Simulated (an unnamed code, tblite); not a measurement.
# Ca$_{3}$AsCl$_{3}$ with GFN1-xTB from a Python script

These are simulated results from tblite 0.8.0, not measurements. The cell began as a database structure and was relaxed with r2SCAN in plane waves (unnamed code). It may be hypothetical. All runs are without spin polarisation.

The symmetry is Pm-3m (No. 221, cubic); conventional cell a = 5.745 Å, 27.08 Å³ an atom. Ca has 2 As at 2.87 Å and 4 Cl at 2.87 Å; As has 6 Ca at 2.87 Å; Cl has 4 Ca at 2.87 Å.

tblite solves periodic systems at the zone centre alone, so the script builds a cluster of 2×2×2 conventional cells (56 atoms), which folds in a coarse mesh of k points.

Input script:

```python
import json
from ase import Atoms
from ase.build import make_supercell
from ase.units import Bohr, GPa, Hartree
from tblite.interface import Calculator

atoms = Atoms(['Ca', 'Ca', 'Ca', 'As', 'Cl', 'Cl', 'Cl'],
              cell=[[5.74456023, 0.0, 0.0], [0.0, 5.74456023, 0.0], [0.0, 0.0, 5.74456023]],
              scaled_positions=[[0.5, 0.0, 0.0], [0.0, 0.5, 0.0], [0.0, 0.0, 0.5], [0.0, 0.0, 0.0], [0.5, 0.0, 0.5], [0.5, 0.5, 0.0], [0.0, 0.5, 0.5]],
              pbc=True)
cluster = make_supercell(atoms, [[2, 0, 0], [0, 2, 0], [0, 0, 2]])
calc = Calculator('GFN1-xTB', cluster.numbers, cluster.positions / Bohr, lattice=cluster.cell[:] / Bohr, periodic=cluster.pbc)
calc.set('temperature', 0.02 / Hartree)
calc.set('max-iter', 150)
res = calc.singlepoint()
levels = res.get('orbital-energies') * Hartree
nv = round(res.get('orbital-occupations').sum() / 2)
cells = len(cluster) // len(atoms)
out = {'energy_per_cell': res.get('energy') * Hartree / cells, 'homo': levels[nv - 1], 'lumo': levels[nv],
       'stress': (-res.get('virial') * Hartree / cluster.get_volume() / GPa).tolist(), 'charges': res.get('charges')[:len(atoms)].tolist(), 'electrons': 2 * nv / cells}
json.dump(out, open('results.json', 'w'))
for key, value in out.items():
    print(key, value)
```

Command: `python run.py`.

Output:

```
------------------------------------------------------------
  cycle        total energy    energy error   density error
------------------------------------------------------------
      1     -128.0179683306  -1.2776640E+02   7.7856693E-01
      2      40.61991990136   1.6863789E+02   1.3549044E+00
      3     -127.9764716802  -1.6859639E+02   5.1434729E-01
      4     -130.4454765391  -2.4690049E+00   3.6460246E-01
      5     -134.9200518780  -4.4745753E+00   2.4718947E-01
      6     -137.8689547008  -2.9489028E+00   1.3661814E-01
      7     -138.1479018906  -2.7894719E-01   8.2531759E-02
      8     -138.1977155758  -4.9813685E-02   6.0122217E-02
      9     -138.2721628062  -7.4447230E-02   1.6817441E-02
     10     -138.2814273710  -9.2645648E-03   4.1740745E-03
     11     -138.2826091740  -1.1818030E-03   3.4789613E-03
     12     -138.2798824831   2.7266909E-03   9.3566868E-03
     13     -138.2826276243  -2.7451412E-03   9.1700909E-04
     14     -138.2826212799   6.3443537E-06   8.6978510E-04
     15     -138.2826239323  -2.6523179E-06   6.5530197E-04
     16     -138.2826296494  -5.7171739E-06   2.5602713E-04
     17     -138.2826309363  -1.2868711E-06   4.1393009E-05
     18     -138.2826309723  -3.5983248E-08   2.9586008E-06
------------------------------------------------------------

energy_per_cell -470.35775648147813
homo -12.778720744241587
lumo -12.77872074423332
stress [[-4.280888759663621, -1.2358328892870052e-05, -1.2358343188117075e-05], [-1.2358328892819923e-05, -4.2808887595940055, -1.2358334537601579e-05], [-1.2358343188143198e-05, -1.2358334537602933e-05, -4.280888759513803]]
charges [0.14765533542090792, 0.14765531725845615, 0.1476552915239011, 0.08837743060952413, -0.17717494465069383, -0.17717494682593612, -0.1771749431149597]
electrons 32.0
```

The cycle table is in hartree for the whole cluster, and the lines after it are in eV (the energy for one cell). The printed stress is in GPa and positive in compression, and the pressure is its mean diagonal.

GFN1-xTB gives no gap at the points read. On the same cell, plane-wave PBE (unnamed code, 4×4×4 k points and the special points) gives a gap of 1.81 eV and r2SCAN a gap of 2.18 eV; on shared hosts these took about 7 and 17 core-seconds on the 7-atom cell. Semilocal gaps usually lie below measured ones. This method closes a gap that PBE finds, a failure in kind.

The same script was run on cells scaled at fixed shape and fractional coordinates:

```json
{"volume (Å³/atom)": "23.83", "energy (meV/atom)": "-58.1", "pressure (GPa, positive in compression)": "-0.94", "gap (eV)": "0.00"}
{"volume (Å³/atom)": "25.46", "energy (meV/atom)": "-37.4", "pressure (GPa, positive in compression)": "-2.98", "gap (eV)": "0.00"}
{"volume (Å³/atom)": "27.08", "energy (meV/atom)": "0.0", "pressure (GPa, positive in compression)": "-4.28", "gap (eV)": "0.00"}
{"volume (Å³/atom)": "28.71", "energy (meV/atom)": "47.9", "pressure (GPa, positive in compression)": "-5.10", "gap (eV)": "0.00"}
{"volume (Å³/atom)": "30.33", "energy (meV/atom)": "102.0", "pressure (GPa, positive in compression)": "-5.39", "gap (eV)": "0.00"}
```

The minimum lies beyond the smallest of these volumes.

xTB was fitted mostly to molecules, and a small cluster samples few k points, so gaps, pressures and kinks along a curve can be far from a solid's.

The runs are scalar-relativistic, without spin-orbit coupling.
